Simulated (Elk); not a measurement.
An Elk run on BaHg with settings drawn from a wide range, so not all are converged; totals and levels move with the basis, and no second program has checked them. The calculation used DFT, LDA (Perdew-Zunger), all-electron APW+lo, Dirac cores, scalar-relativistic bands in Elk 11.2.3 with local patches. Elk's input is in atomic units.

Command: `OMP_NUM_THREADS=1 elk` The run took 18 s on 1 thread of Arm Neoverse V1 (shared host), peak memory 0.07 GiB.

```
tasks
  0
  110
  115
  21

xctype
  2

rgkmax
  5.5

gmaxvr
  12

lmaxapw
  8

lmaxo
  8

lmaxi
  2

nrmtscf
  1

nempty
  4

epspot
  1e-05

epsengy
  1e-05

maxscl
  100

swidth
  0.0005

stype
  3

lradstp
  2

mixtype
  3

hmaxvr
  6

nxlo
  2

tforce
  .true.

sppath
  './'

avec
  8.00062803839 0.00000000000 0.00000000000
  0.00000000000 8.00062803839 0.00000000000
  0.00000000000 0.00000000000 8.00062803839

atoms
  2
  'Ba.in'
  1
  0.000000000000 0.000000000000 0.000000000000   0.000 0.000 0.000
  'Hg.in'
  1
  0.500000000000 0.500000000000 0.500000000000   0.000 0.000 0.000

ngridk
  6 6 6

plot1d
  8 30
  0.0000000000 0.0000000000 0.0000000000
  0.0000000000 0.5000000000 0.0000000000
  0.5000000000 0.5000000000 0.0000000000
  0.0000000000 0.0000000000 0.0000000000
  0.5000000000 0.5000000000 0.5000000000
  0.0000000000 0.5000000000 0.0000000000
  0.5000000000 0.5000000000 0.5000000000
  0.5000000000 0.5000000000 0.0000000000
```

Muffin-tin radii in the species files: Ba 2.80, Hg 2.80 bohr.

Structure from Materials Project entry mp-2197 (possibly hypothetical), not relaxed further. The listed cell was then made from it by scaling, straining or moving an atom.

Spin–orbit coupling is left out, though it moves levels of the heavy atoms by tenths of an eV or more.

Q: What does the run give?

A: It converged; total energy -27784.1202 Ha, charge error 0.0000 e; sphere charges Ba1 53.59, Hg2 78.83 e; gap none; Ba1 core levels 1s 37185.9, 2s 5872.3, 2p1/2 5533.8, 2p3/2 5152.6, 3s 1235.1, 3p1/2 1092.7, 3p3/2 1019.1, 3d3/2 768.4, 3d5/2 752.7, 4s 237.8, 4p1/2 186.0, 4p3/2 170.6 eV below the Fermi level; 18 SCF iterations.
